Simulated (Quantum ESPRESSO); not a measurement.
ScS under changes of volume

One of the cells (17.233 Å³/atom); the others are scaled copies at fixed shape and fractional positions:

```
Sc S
1.0
     0.00000    2.58300    2.58300
     2.58300    0.00000    2.58300
     2.58300    2.58300    0.00000
Sc S
1 1
Cartesian
  2.5830 2.5830 2.5830
  0.0000 0.0000 0.0000
```

```yaml
Program: Quantum ESPRESSO 7.5
Functional: PBE
Potentials_or_basis: SSSP 1.3 efficiency PBE
Cutoff: 816 eV
Density_cutoff: 5987 eV
k_mesh: 9 × 9 × 9
Occupations: fermi-dirac, width 0.05 eV
Spin: no spin polarisation
```

| volume (Å³/atom) | energy over the lowest point (meV/atom) | pressure (GPa) |
| --- | --- | --- |
| 16.199 | 49.94 | 11.2 |
| 16.544 | ? | ? |
| 16.889 | 14.24 | 5.6 |
| 17.233 | 4.78 | 3.3 |
| 17.578 | 0.19 | 1.1 |
| 17.923 | 0.00 | -0.8 |
| 18.267 | 3.78 | -2.6 |

Task: What does the run at 16.544 Å³/atom give?

Result: Energy over the lowest point 29.10 meV/atom; pressure 8.3 GPa.

Worked out: A Birch-Murnaghan fit of order 3 (a polynomial in V^(-2/3)) to the other rows has its minimum at 17.76 Å³/atom with B0 = V·E''(V) = 100 GPa and B' = 4.2. It gives 29.10 meV/atom at 16.544 Å³/atom, against the run's 29.10, and -dE/dV = 8.2 GPa, against 8.3.

Energies are extrapolated to zero smearing.

Run times: 7 timed runs behind this (PBE single point; inputs of 2 atoms) took 15 to 18 s of wall time each (median 16 s), on one thread of Arm Neoverse V2. Launch command: `OMP_NUM_THREADS=1 pw.x -in pw.in > pw.out`. The hosts were shared with other jobs.
